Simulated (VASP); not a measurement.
# TiS (P-6m2) in VASP: further runs

One crystal, TiS, is run at these levels: PBE+D3(BJ); tasks: single point, relaxation of cell and atoms.

Everything below comes from runs of VASP 6.6.1. Logs are shortened: lines on timing, memory, paths and dates and some standing lists are left out, and cuts for length are marked.

**1. Starting point**

The structure is hexagonal, space group P-6m2 (No. 187). Conventional cell: a = 3.268 Å, b = 3.268 Å, c = 3.220 Å, α = 90.00°, β = 90.00°, γ = 120.00°. Ti (site symmetry -6m2) has 6 S at 2.48 Å as nearest neighbours. Around S (site symmetry -6m2) lie 6 Ti at 2.48 Å.

The cell comes from a database or a generator and needn't be the stable form of this composition.

**2. Single point, PBE+D3(BJ) (relaxed again under DFT PBE+D3(BJ), scalar-relativistic, plane waves, PAW)**

Contents of INCAR:

```
SYSTEM = TiS
ALGO = Normal
EDIFF = 1E-7
ENCUT = 520
GGA = PE
ISIF = 2
ISMEAR = 0
IVDW = 12
LASPH = .True.
LCHARG = .False.
LREAL = .False.
LWAVE = .False.
NBANDS = 16
NELM = 80
PREC = Accurate
SIGMA = 0.1
```

Contents of KPOINTS:

```
k-points
0
Gamma
  15 15 14
  0 0 0
```

Contents of POSCAR:

```
TiS
1.0
    3.2123655780      0.0000000000      0.0000000000
   -1.6061827890      2.7819901968      0.0000000000
    0.0000000000      0.0000000000      3.1896750418
Ti S
1 1
Direct
    0.6666666667      0.3333333333      0.0000000000
    0.0000000000      0.0000000000      0.5000000000
```

Potentials or basis: VASP PAW PBE potentials, release 64 (Ti_sv, S).

On the command line:

```
> cat potpaw_PBE.64/Ti_sv/POTCAR potpaw_PBE.64/S/POTCAR > POTCAR
> mpirun -np 1 vasp_std > vasp.out
```

OUTCAR:

```text
SYSTEM = TiS
   EDIFF = 1E-7
   ENCUT = 520
   GGA = PE
   ISIF = 2
   ISMEAR = 0
   IVDW = 12
   LASPH = .True.
   LREAL = .False.
   NELM = 80
   PREC = Accurate
 IVDW          = 12

 ion  position               nearest neighbor table
   1  0.667  0.333  0.000-   2 2.45   2 2.45   2 2.45   2 2.45   2 2.45   2 2.45
   2  0.000  0.000  0.500-   1 2.45   1 2.45   1 2.45   1 2.45   1 2.45   1 2.45

  LATTYP: Found a hexagonal cell.
 ALAT       =     3.2123655780
 C/A-ratio  =     0.9929365025

  Lattice vectors:

 A1 = (   3.2123655780,   0.0000000000,   0.0000000000)
 A2 = (  -1.6061827890,   2.7819901968,   0.0000000000)
 A3 = (   0.0000000000,   0.0000000000,   3.1896750418)

Analysis of symmetry for initial positions (statically):
=====================================================================
 Subroutine PRICEL returns:
 Original cell was already a primitive cell.

 Routine SETGRP: Setting up the symmetry group for a
 hexagonal supercell.

 Subroutine GETGRP returns: Found 12 space group operations
 (whereof 12 operations were pure point group operations)
 out of a pool of 24 trial point group operations.

The static configuration has the point symmetry D_3h.

Analysis of symmetry for dynamics (positions and initial velocities):
=====================================================================
 Subroutine PRICEL returns:
 Original cell was already a primitive cell.

 Routine SETGRP: Setting up the symmetry group for a
 hexagonal supercell.

 Subroutine GETGRP returns: Found 12 space group operations
 (whereof 12 operations were pure point group operations)
 out of a pool of 24 trial point group operations.

The dynamic configuration has the point symmetry D_3h.

 Subroutine INISYM returns: Found 12 space group operations
 (whereof 12 operations are pure point group operations),
 and found     1 'primitive' translations

----------------------------------------------------------------------------------------

                                     Primitive cell

  volume of cell :      28.5054

  direct lattice vectors                    reciprocal lattice vectors
     3.212365578  0.000000000  0.000000000     0.311297072  0.179727449  0.000000000
    -1.606182789  2.781990197  0.000000000     0.000000000  0.359454897  0.000000000
     0.000000000  0.000000000  3.189675042     0.000000000  0.000000000  0.313511561

  length of vectors
     3.212365578  3.212365578  3.189675042     0.359454897  0.359454897  0.313511561

  position of ions in fractional coordinates (direct lattice)
     0.666666667  0.333333333  0.000000000
     0.000000000  0.000000000  0.500000000

  ion indices of the primitive-cell ions
   primitive index   ion index
                 1           1
                 2           2

----------------------------------------------------------------------------------------

 KPOINTS: k-points

Automatic generation of k-mesh.
 Grid dimensions read from file:
 generate k-points for:   15   15   14

 Generating k-lattice:

  Cartesian coordinates                     Fractional coordinates (reciprocal lattice)
     0.020753138  0.011981830  0.000000000     0.066666667 -0.000000000  0.000000000
     0.000000000  0.023963660  0.000000000     0.000000000  0.066666667  0.000000000
     0.000000000  0.000000000  0.022393683     0.000000000  0.000000000  0.071428571

  Length of vectors
     0.023963660  0.023963660  0.022393683

  Shift w.r.t. Gamma in fractional coordinates (k-lattice)
     0.000000000  0.000000000  0.000000000

 Subroutine IBZKPT returns following result:
 ===========================================

 Found    216 irreducible k-points:

 Following reciprocal coordinates:
            Coordinates               Weight
  0.000000  0.000000  0.000000      1.000000
  0.066667  0.000000  0.000000      6.000000
  0.133333  0.000000  0.000000      6.000000
  0.200000  0.000000  0.000000      6.000000
  0.266667  0.000000  0.000000      6.000000
  0.333333  0.000000  0.000000      6.000000
[... 16 lines left out ...]
  0.333333  0.200000  0.000000     12.000000
  0.400000  0.200000  0.000000      6.000000
 [... further k-points ...]
   k-points           NKPTS =    216   k-points in BZ     NKDIM =    216   number of bands    NBANDS=     16
   number of dos      NEDOS =    301   number of ions     NIONS =      2
   total plane-waves  NPLWV =  13824
   dimension x,y,z NGX =    24 NGY =   24 NGZ =   24
   dimension x,y,z NGXF=    48 NGYF=   48 NGZF=   48
   ions per type =               1   1
   NGX,Y,Z   is equivalent  to a cutoff of  12.42, 12.42, 12.51 a.u.
   NGXF,Y,Z  is equivalent  to a cutoff of  24.84, 24.84, 25.02 a.u.
 SYSTEM =  TiS
   PREC   = accura    normal or accurate (medium, high low for compatibility)
   ISTART =      0    job   : 0-new  1-cont  2-samecut
   ICHARG =      2    charge: 1-file 2-atom 10-const
   ISPIN  =      1    spin polarized calculation?
   LNONCOLLINEAR =      F non collinear calculations
   LSORBIT =      F    spin-orbit coupling
   LASPH  =      T    aspherical Exc in radial PAW
   ENCUT  =  520.0 eV  38.22 Ry    6.18 a.u.   5.97  5.97  5.93*2*pi/ulx,y,z
   NELM   =     80;   NELMIN=  2; NELMDL= -5     # of ELM steps
   EDIFF  = 0.1E-06   stopping-criterion for ELM
   LREAL  =      F    real-space projection
   EDIFFG = 0.1E-05   stopping-criterion for IOM
   NSW    =      0    number of steps for IOM
   IBRION =     -1    ionic relax: 0-MD 1-quasi-New 2-CG
   NFREE  =      0    steps in history (QN), initial steepest desc. (CG)
   ISIF   =      2    stress and relaxation
   ISYM   =      2    0-nonsym 1-usesym 2-fastsym
   POTIM  = 0.5000    time-step for ionic-motion
   TEBEG  =    0.0;   TEEND  =   0.0 temperature during run
   PSTRESS=    0.0 pullay stress
   NELECT =      18.0000    total number of electrons
   NUPDOWN=      -1.0000    fix difference up-down
   EMIN   =  10.00;   EMAX   =-10.00  energy-range for DOS
   EFERMI =   0.00;   METHOD = LEGACY
   ISMEAR =     0;   SIGMA  =   0.10  broadening in eV -4-tet -1-fermi 0-gaus
   EFERMI_NEDOS =   21; number of points for ismear=-14 and -15
   IALGO  =     38    algorithm
   IMIX   =      4    mixing-type and parameters
     AMIX     =   0.40;   BMIX     =  1.00
     AMIX_MAG =   1.60;   BMIX_MAG =  1.00
  volume/ion in A,a.u.               =      14.25        96.18
  Fermi-wavevector in a.u.,A,eV,Ry     =   1.404505  2.654130 26.839324  1.972635
  Thomas-Fermi vector in A             =   2.527060
   LORBIT       =      0    0 simple, 1 ext, 2 COOP (PROOUT), +10 PAW based schemes
   GGA     = PE    functional components
   LHFCALC =     F    Hartree Fock is set to
   AEXX    =    0.0000 exact exchange contribution
   IVDW    =    12    specifies the selected vdW correction
   LEPSILON=     F    determine dielectric tensor
   LRPA    =     F    only Hartree local field effects (RPA)
 non-spin polarized calculation
 Gauss-broadening in eV      SIGMA  =   0.10
  energy-cutoff  :      520.00
  volume of cell :       28.51
 maximum number of plane-waves:       798
 NGX is ok and might be reduce to    24
   NGX = 11   NGY = 11   NGZ = 11

 number of electron      17.9999995 magnetization

 Free energy of the ion-electron system (eV)
  ---------------------------------------------------
  ext. energy  EPLUGINS =         0.00000000
  ---------------------------------------------------
  free energy    TOTEN  =       -14.89166932 eV

  energy without entropy =      -14.89027998  energy(sigma->0) =      -14.89097465

 E-fermi :  10.3678     XC(G=0): -11.9466

 val. band max:       10.3183130966   @ k =   0.0000   0.0000   0.5000
 cond. band min:      10.3691798940   @ k =   0.0667   0.0000   0.4286
 fundamental gap:      0.0508667973
 Fermi energy:        10.3677791030

 k-point     1 :       0.0000    0.0000    0.0000
  band No.  band energies     occupation
      1     -46.7818      2.00000
      2     -23.1117      2.00000
      3     -22.9181      2.00000
      4     -22.9181      2.00000
      5      -5.6166      2.00000
      6       7.2197      2.00000
[... 8 lines left out ...]
     15      18.3831      0.00000
     16      19.0027      0.00000

 k-point     2 :       0.0667    0.0000    0.0000
  band No.  band energies     occupation
      1     -46.7806      2.00000
      2     -23.1102      2.00000
      3     -22.9291      2.00000
      4     -22.9205      2.00000
      5      -5.5538      2.00000
      6       6.9162      2.00000
[... 8 lines left out ...]
     15      18.1591      0.00000
     16      19.2249      0.00000

 k-point     3 :       0.1333    0.0000    0.0000
  band No.  band energies     occupation
      1     -46.7773      2.00000
      2     -23.1059      2.00000
      3     -22.9599      2.00000
      4     -22.9273      2.00000
      5      -5.3709      2.00000
      6       6.2260      2.00000
[... 8 lines left out ...]
     15      17.9818      0.00000
     16      19.6877      0.00000

 k-point     4 :       0.2000    0.0000    0.0000
  band No.  band energies     occupation
      1     -46.7724      2.00000
      2     -23.0996      2.00000
      3     -23.0050      2.00000
      4     -22.9372      2.00000
      5      -5.0840      2.00000
      6       5.3767      2.00000
[... 8 lines left out ...]
     15      18.2325      0.00000
     16      19.9879      0.00000
[... 324 lines left out ...]
 k-point    22 :       0.2667    0.2000    0.0000
  band No.  band energies     occupation
      1     -46.7561      2.00000
      2     -23.1177      2.00000
      3     -23.0786      2.00000
      4     -23.0052      2.00000
      5      -3.9258      2.00000
      6       3.5189      2.00000
[... 8 lines left out ...]
     15      19.4584      0.00000
     16      20.7630      0.00000

 k-point    23 :       0.3333    0.2000    0.0000
  band No.  band energies     occupation
      1     -46.7534      2.00000
      2     -23.1323      2.00000
      3     -23.0751      2.00000
      4     -23.0203      2.00000
      5      -3.6872      2.00000
      6       3.2434      2.00000
[... 8 lines left out ...]
     15      19.6376      0.00000
     16      20.6943      0.00000

 k-point    24 :       0.4000    0.2000    0.0000
  band No.  band energies     occupation
      1     -46.7524      2.00000
      2     -23.1372      2.00000
      3     -23.0739      2.00000
      4     -23.0258      2.00000
      5      -3.5978      2.00000
      6       3.1429      2.00000
[... 8 lines left out ...]
     15      19.6720      0.00000
     16      20.6833      0.00000

 [... further k-points ...]

------------------------ aborting loop because EDIFF is reached ----------------------------------------

 Edisp (eV)   -1.14422

 E8    (eV) :    -0.4873

  FORCE on cell =-STRESS in cart. coord.  units (eV):
  Direction    XX          YY          ZZ          XY          YZ          ZX
  --------------------------------------------------------------------------------------
  -------------------------------------------------------------------------------------
  Total       0.00499     0.00499     0.02100     0.00000     0.00000     0.00000
  in kB       0.28074     0.28074     1.18055     0.00000     0.00000     0.00000
  external pressure =        0.58 kB  Pullay stress =        0.00 kB

 VOLUME and BASIS-vectors are now :
 -----------------------------------------------------------------------------
  energy-cutoff  :      520.00
  volume of cell :       28.51
      direct lattice vectors                 reciprocal lattice vectors
     3.212365578  0.000000000  0.000000000     0.311297072  0.179727449  0.000000000
    -1.606182789  2.781990197  0.000000000     0.000000000  0.359454897  0.000000000
     0.000000000  0.000000000  3.189675042     0.000000000  0.000000000  0.313511561

 POSITION                                       TOTAL-FORCE (eV/Angst)
 -----------------------------------------------------------------------------------
      1.60618      0.92733      0.00000        -0.000000      0.000000      0.000000
      0.00000      0.00000      1.59484         0.000000     -0.000000      0.000000
 -----------------------------------------------------------------------------------
    total drift:                               -0.000000      0.000000      0.000000

  FREE ENERGIE OF THE ION-ELECTRON SYSTEM (eV)
  ---------------------------------------------------
  free  energy   TOTEN  =       -16.0358901373 eV

  energy  without entropy=      -16.0345007973  energy(sigma->0) =      -16.03519547
```

Wall time 27 s (1 thread of Intel Xeon 6975P-C (Granite Rapids), shared host); peak memory 0.22 GiB.

Results:

```yaml
Free_energy: -16.0359 eV
Pressure: 0.1 GPa
Band_gap_on_the_k_mesh: none (metal or under the smearing width)
Dispersion_energy_per_atom: -0.572 eV
```

Caveat: pairwise dispersion overbinds metals, which lowers pressure and volume.

**3. Relaxation of cell and atoms, PBE+D3(BJ)**

Contents of INCAR:

```
SYSTEM = TiS
PREC     = Accurate       ! precision mode
ENCUT    = 600            ! plane-wave cutoff, eV
EDIFF    = 1E-7           ! SCF threshold, eV
ISMEAR   = 0              ! smearing method
SIGMA    = 0.1            ! smearing width, eV
LREAL    = .False.        ! projectors in reciprocal space
LASPH    = .True.         ! aspherical terms in the spheres
NELM     = 60             ! most SCF steps
ALGO     = Fast           ! electronic algorithm
ISIF     = 3              ! what is computed and relaxed
LWAVE    = .False.        ! write WAVECAR
LCHARG   = .False.        ! write CHGCAR
GGA      = PE             ! functional
IVDW     = 12             ! dispersion correction
IBRION   = 2              ! ionic algorithm
NSW      = 70             ! ionic steps
EDIFFG   = -0.005         ! ionic threshold
```

Contents of KPOINTS:

```
Automatic mesh
0
Gamma
  15 15 14
  0 0 0
```

Contents of POSCAR:

```
TiS
1.0
    3.2676892903      0.0000000000      0.0000000000
   -1.6338446452      2.8299019371      0.0000000000
    0.0000000000      0.0000000000      3.2196235268
Ti S
1 1
Direct
    0.6666666667      0.3333333333      0.0000000000
    0.0000000000      0.0000000000      0.5000000000
```

Potentials or basis: VASP PAW PBE potentials, release 64 (Ti_sv, S).

On the command line:

```
> cat potpaw_PBE.64/Ti_sv/POTCAR potpaw_PBE.64/S/POTCAR > POTCAR
> mpirun -np 1 vasp_std > vasp.out
```

Wall time 8.4 min (1 thread of Intel Xeon 6975P-C (Granite Rapids), shared host); peak memory 0.28 GiB.

The run converged. Its results:

| Property | Result |
| --- | --- |
| Free energy | -16.0368 eV |
| Relaxed volume | 14.26 Å³/atom |
| Relaxed cell | a = 3.212 Å, b = 3.212 Å, c = 3.191 Å, α = 90.00°, β = 90.00°, γ = 120.00° |
| Space group after relaxing (to 0.05 Å) | P-6m2 (No. 187) |
| Energy gained by relaxing | 12.2 meV/atom |
| Ionic steps | 5 |
| Pressure after relaxing | 0.0 GPa |
| Band gap on the k mesh | none (metal or under the smearing width) |
| Dispersion energy per atom | -0.572 eV |

Step by step:
```csv
step,energy change (eV),largest force (eV/Å),pressure (GPa),volume (Å³)
1,0.0000,0.0000,-5.86,29.77
2,-0.0028,0.0000,6.51,27.49
3,-0.0237,0.0000,0.02,28.55
4,-0.0244,0.0000,0.02,28.52
5,-0.0244,0.0000,0.02,28.51
```

Final structure:
```
Ti S
1.0
     3.21233    0.00000    0.00000
    -1.60617    2.78196    0.00000
     0.00000    0.00000    3.19067
Ti S
1 1
Direct
  0.66667 0.33333 0.00000
  0.00000 0.00000 0.50000
```

Levels at points of the mesh, in eV from the Fermi level:
| k point | band 5 | band 6 | band 7 | band 8 | band 9 | band 10 | band 11 | band 12 | band 13 |
| --- | --- | --- | --- | --- | --- | --- | --- | --- | --- |
| (0.00, 0.00, 0.00) | -15.98 | -3.15 | -3.15 | -2.80 | -2.27 | 1.38 | 1.38 | 2.79 | 2.79 |
| (0.00, 0.00, 0.50) | -14.48 | -8.09 | -2.59 | -2.59 | -0.05 | -0.05 | 1.75 | 1.98 | 1.98 |

Caveat: pairwise dispersion overbinds metals, which lowers pressure and volume.
